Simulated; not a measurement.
# subBa2Cu2O2Se2Znsg139n36: the cell at several levels of theory

An exercise on one series of results from a longer session: the logs are not shown, and one member is left open.

Code: an electronic-structure code. PAW datasets, plane waves, zero pressure. Calculated at 0 K for a non-magnetic cell.

## The structure to begin with

It is tetragonal, I4/mmm (No. 139); conventional cell a = 4.206 Å, c = 19.021 Å, 18.69 Å³ an atom. Ba has 4 O at 2.72 Å; Zn has 4 O at 2.10 Å; Cu has 4 Se at 2.54 Å; Se has 4 Cu at 2.54 Å; O has 2 Zn at 2.10 Å and 4 Ba at 2.72 Å.

The structure in full:

Space group I4/mmm (No. 139). a = 4.206 Å, b = 4.206 Å, c = 19.021 Å, α = 90.00°, β = 90.00°, γ = 90.00°
```json
{"atom": "Ba", "site": "4e", "symmetry": "4mm", "x": "0.0000", "y": "0.0000", "z": "0.0907"}
{"atom": "Zn", "site": "2b", "symmetry": "4/mmm", "x": "0.5000", "y": "0.5000", "z": "0.0000"}
{"atom": "Cu", "site": "4d", "symmetry": "-4m2", "x": "0.0000", "y": "0.5000", "z": "0.2500"}
{"atom": "Se", "site": "4e", "symmetry": "4mm", "x": "0.5000", "y": "0.5000", "z": "0.1747"}
{"atom": "O", "site": "4c", "symmetry": "mmm.", "x": "0.5000", "y": "0.0000", "z": "0.0000"}
```

Set-up of the first run:

input.yaml reads:

```yaml
crystal:
  lattice:
    - [-2.102895, 2.102895, 9.51035]
    - [2.102895, -2.102895, 9.51035]
    - [2.102895, 2.102895, -9.51035]
  atoms:
    - { symbol: Ba, position: [0.09066, 0.09066, 0.0] }
    - { symbol: Ba, position: [0.90934, 0.90934, 0.0] }
    - { symbol: Zn, position: [0.5, 0.5, 0.0] }
    - { symbol: Cu, position: [0.75, 0.25, 0.5] }
    - { symbol: Cu, position: [0.25, 0.75, 0.5] }
    - { symbol: Se, position: [0.674656, 0.674656, 0.0] }
    - { symbol: Se, position: [0.325344, 0.325344, 0.0] }
    - { symbol: O, position: [0.0, 0.5, 0.5] }
    - { symbol: O, position: [0.5, 0.0, 0.5] }
kpoints:
  mp_grid: { grid: [8, 8, 8] }
hamiltonian:
  xc: pbe
scf:
  occupations: { method: fermi_dirac, width: 0.02 }
relax:
  f_tol: 0.005
  cell: {}
```

Run with:

```console
dft run input.yaml --threads 8 --pin off --max-ram 20275MiB --backend cpu --events-out ev --progress --plain --runs-dir out
```

Steps of the session up to this table: Relaxing with PBE; Relaxation with r2SCAN; PBEsol: cell and atoms; Relaxing with LDA.

One of the session's tables, all rows but one given; the rest of the session is left out.

| level | a (Å) | c (Å) | volume (Å³/atom) |
| --- | --- | --- | --- |
| PBE | 4.186 | 19.374 | 18.859 |
| r2SCAN | 4.147 | 19.321 | 18.463 |
| PBEsol | 4.116 | 18.901 | 17.789 |
| LDA | ? | ? | ? |

**Question.** Estimate the row for LDA.

As computed: a (Å): 4.069; c (Å): 18.683; volume (Å³/atom): 17.187. In the column «a (Å)» it is the lowest.

Limits of these values: A measured a is 4.20579 Å (298 K; powder; “Observation and enhancement through alkali metal doping of p-type conductivity in the layered oxyselenides Sr2ZnO2Cu2Se2 and Ba2Zn1−xO2−xCu2Se2”, 2024, pmc:11440232); the misses are PBE -0.5 %, r2SCAN -1.4 %, PBEsol -2.1 %, LDA -3.2 %. 2 values of this kind are on record (4.18641 to 4.20579 Å); this one was drawn at random. A measured c is 19.0207 Å (298 K; powder; “Observation and enhancement through alkali metal doping of p-type conductivity in the layered oxyselenides Sr2ZnO2Cu2Se2 and Ba2Zn1−xO2−xCu2Se2”, 2024, pmc:11440232); the misses are PBE +1.9 %, r2SCAN +1.6 %, PBEsol -0.6 %, LDA -1.8 %. 2 values of this kind are on record (18.9687 to 19.0207 Å); this one was drawn at random. The calculation is for a static lattice, without the thermal expansion and zero-point motion that a measured cell holds.

**Measured values.**

The measurements concern the tetragonal I4/mmm phase, made as a slightly ZnO-deficient powder, Ba₂Zn₁₋ₓO₂₋ₓCu₂Se₂ [1]. Neutron powder diffraction on material of 92.5 wt% purity gives a = 4.18641 ± 0.00009 Å and c = 18.9687 ± 0.0004 Å at 2 K, and a = 4.20579 ± 0.00009 Å and c = 19.0207 ± 0.0004 Å at 298 K [1]. The 2 K cell is the one to set beside a static calculation, since warming lengthens a by 0.019 Å and c by 0.052 Å.

The oxygen site needs the most care. It is refined as split, with Zn–O distances of 1.9118 ± 0.0016 and 2.2746 ± 0.0016 Å at 2 K [1]. Electron diffraction shows no long-range order of the oxide ions, yet its extra reflections rule out the ideal structure with an unsplit site [1]. A calculation in the small I4/mmm cell with oxygen midway between zinc atoms would therefore give a single Zn–O distance that the material does not have; supercells with displaced oxygen are a fairer model.

The copper selenide layer allows a more direct comparison: at 2 K, Cu–Se is 2.5285 ± 0.0003 Å and the Se–Cu–Se angle α, which spans selenium atoms one a apart, is 111.76 ± 0.02° [1].

Diffuse reflectance gives an optical gap of 2.22 eV for the powder without potassium doping [1]. This belongs to the ZnO-deficient, oxygen-disordered material, not to an ordered stoichiometric crystal.

Sources

[1] "Observation and enhancement through alkali metal doping of p-type conductivity in the layered oxyselenides Sr2ZnO2Cu2Se2 and Ba2Zn1−xO2−xCu2Se2" (2024, doi:10.1039/d4tc02458c)

The values used for the comparison:

“Observation and enhancement through alkali metal doping of p-type conductivity in the layered oxyselenides Sr2ZnO2Cu2Se2 and Ba2Zn1−xO2−xCu2Se2”, 2024, pmc:11440232 reports, for a powder of Ba2ZnCu2Se2O2 at 298 K: lattice constant a 4.20579 ± 0.00009 Å; lattice constant c 19.0207 ± 0.0004 Å.

Wall times with 9 atoms in the input: PBE relaxation, 58 s; PBEsol relaxation, 69 s; r2SCAN relaxation, 76 s; LDA relaxation, 80 s. They ran on 8 threads of Arm Neoverse V1. Each time covers all that its run computed. The hosts were shared, and the program was a development build.
